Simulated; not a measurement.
Clean, relaxed (110) surface of Sn, space group Fd-3m (No. 227) (top face towards +c; atoms held fixed, by place in the list: 1, 2, 3, 4):

```
CELL_PARAMETERS angstrom
4.62558 0.00000 0.00000
0.00000 6.54156 0.00000
0.00000 0.00000 23.93837
ATOMIC_POSITIONS crystal
Sn 0.50000 0.00000 0.35508
Sn 0.00000 0.25000 0.35508
Sn 0.00000 0.50000 0.45169
Sn 0.50000 0.75000 0.45169
Sn 0.50000 0.99918 0.55018
Sn 0.00000 0.25082 0.55018
Sn 0.00000 0.50062 0.64649
Sn 0.50000 0.74938 0.64649
```

All numbers below come from DFT PBEsol, scalar-relativistic, plane waves, PAW. Settings: cutoff 420 eV, Γ-centred mesh 6×5×1 on the computed 8-atom cell, Gaussian smearing of 0.10 eV; no spin polarisation. The cell repeats along c with a dipole correction in the vacuum.

C (atom) is adsorbed on the top face, one adsorbate per 30.3 Å², and relaxed from 3 starting sites (fractions of a and b). E_ads counts from the clean slab and the free adsorbate (spin-polarised where it has unpaired electrons); negative means bound. Heights count from the highest slab atom after relaxation. Δφ is the top face's. Δp counts per cell along +c. Bonded neighbours lie within 1.25 times the sum of covalent radii (1.35 for H) and, on that scale, within 12 % of the closest. With the adsorbate the cell is lengthened along c to keep the vacuum.

| start | ends at | E_ads (eV) | height (Å) | shortest contact | Δφ (eV) | Δp (e·Å) |
| --- | --- | --- | --- | --- | --- | --- |
| top (Sn) at (0.00, 0.50) | (0.00, 0.76), 3 bonded neighbours (Sn), largest slab move 0.5 Å | -4.49 | 0.20 | C–Sn 2.09 Å | +0.22 | -0.027 |
| hollow (Sn-Sn-Sn) at (0.00, 0.00), 0.9 Å under the top layer | (0.00, 0.02), 2 bonded neighbours (Sn), largest slab move 1.7 Å | -4.72 | -1.78 | C–Sn 2.19 Å | -0.19 | +0.057 |
| bridge (Sn-Sn) at (0.75, 0.13), 0.7 Å under the top layer | (0.75, 0.12), 2 bonded neighbours (Sn), largest slab move 0.8 Å | -4.73 | -0.70 | C–Sn 2.12 Å | -0.33 | +0.059 |

Among the sites tried, the lowest end comes from the bridge (Sn-Sn) at (0.75, 0.13), 0.7 Å under the top layer start; the hollow (Sn-Sn-Sn) at (0.00, 0.00), 0.9 Å under the top layer start ended within 0.02 eV of it, though not always at the same place; other sites may lie lower.

Each end is the local minimum or symmetric point that its start leads to. Where slab atoms move by over 1 Å the face has restacked or been rebuilt, which that row's energy includes. The slab is only 6.9 Å thick, so the energies aren't converged with thickness.

For at least one of the starts the bottom face's work function also shifts by over 0.1 eV: the slab is too thin to screen the adsorbate, so the work functions aren't converged with thickness.

Wall time of the runs, where recorded: PBEsol cell relaxation (2 atoms), 22 s on one thread; PBEsol single point, 86 s on 4 threads; PBEsol relaxation (4 runs, 8 to 9 atoms), 68 s to 12 min each on 2 threads. They ran on various Arm Neoverse and Intel Xeon processors (where recorded). Launch command of the longest: `dft run input.yaml --threads 2 --pin off --max-ram 5120MiB --backend cpu --events-out ev --progress --plain --runs-dir out`. Each time covers all that its run computed. Some hosts were shared with other jobs. The program was a development build.
